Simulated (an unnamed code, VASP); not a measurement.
**Two plane-wave programs on AlPt3**

```
CELL_PARAMETERS angstrom
3.67895 0.00000 0.00000
0.00000 3.67895 0.00000
0.00000 0.00000 3.67895
ATOMIC_POSITIONS crystal
Al 0.00000 0.00000 0.00000
Pt 0.00000 0.50000 0.50000
Pt 0.50000 0.00000 0.50000
Pt 0.50000 0.50000 0.00000
```

Alike in both runs: task single point; functional PBE; k mesh 6 × 6 × 6; occupations gaussian, width 0.1 eV; no spin polarisation.

|  | VASP | unnamed code |
| --- | --- | --- |
| version | VASP 6.6.1 | unnamed code |
| potentials or method | VASP PAW PBE potentials, release 64 (Al, Pt) | scalar-relativistic, plane waves, PAW |
| plane-wave cutoff (eV) | 520 | 420 |
| valence electrons in the cell | 33 | 57 |

```tsv
	VASP	unnamed code	unnamed code less VASP
gap on the k mesh at the Fermi level (eV)	none	none	-
pressure (GPa)	68.9	69.2	+0.34
```

A gap of «none» marks a metal or a gap that the smearing closes. The two sets of potentials don't hold the same shells in valence.

Caveats: the cell as given lies far from equilibrium; so large a pressure means that the cell lies far from this level's equilibrium, or that cutoff or potentials fall short (VASP). The runs have no spin-orbit coupling, so splittings on Pt are missing.
